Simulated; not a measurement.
The system is EuNi2As2.

```
CELL_PARAMETERS angstrom
-2.04372 2.04372 5.06339
2.04372 -2.04372 5.06339
2.04372 2.04372 -5.06339
ATOMIC_POSITIONS crystal
Eu 0.00000 0.00000 0.00000
As 0.36460 0.36460 0.00000
As 0.63540 0.63540 0.00000
Ni 0.25000 0.75000 0.50000
Ni 0.75000 0.25000 0.50000
```

The cell is a database's computed one.

* Program: an electronic-structure code
* Task: relaxation of cell and atoms
* Functional: PBE
* Dispersion: D4
* Potentials or basis: built-in PAW
* Cutoff: 420 eV (not typed: the program's choice for these potentials)
* k mesh: 9 × 9 × 9
* Occupations: fermi-dirac, width 0.05 eV
* Spin: collinear spin, ferromagnetic start
* Starting moments: [7.0, 0.0, 0.0, 1.0, 1.0] μB

At the start: volume 16.92 Å³/atom.

Question: Where does the relaxation end?

Answer: It ends after 6 steps and the volume is 16.49 Å³/atom (-2.5 %); space group I4/mmm (No. 139, to 0.05 Å); moment 6.77 μB per cell.

Step by step:
```tsv
step	energy change (eV)	largest force (eV/Å)	volume (Å³)
1	0.0000	0.3297	84.59
2	-0.0253	0.0661	82.45
3	-0.0256	0.0123	82.38
4	-0.0256	0.0012	82.50
5	-0.0256	0.0002	82.47
6	-0.0248	0.0001	82.47
```

Final structure:
```
Eu As Ni
1.0
    -2.02923    2.02923    5.00692
     2.02923   -2.02923    5.00692
     2.02923    2.02923   -5.00692
Eu As Ni
1 2 2
Direct
  0.00000 0.00000 0.00000
  0.36889 0.36889 0.00000
  0.63111 0.63111 0.00000
  0.25000 0.75000 0.50000
  0.75000 0.25000 0.50000
```

Caveat: the plane-wave basis is chosen anew once the cell has moved, so the energies of steps on either side of that aren't comparable; without U or exact exchange the f levels are misplaced, which can close gaps and shift moments and volumes.

Time and hardware: the PBE+D4 cell relaxation behind this (5 atoms in its input) took 85 s of wall time on 2 threads of Intel Xeon 6975P-C (Granite Rapids), with a peak memory of 0.83 GiB. The command was `dft run input.yaml --threads 2 --pin off --max-ram 5632MiB --backend cpu --events-out ev --progress --plain --runs-dir out`. The host was shared with other jobs. The program was a development build.
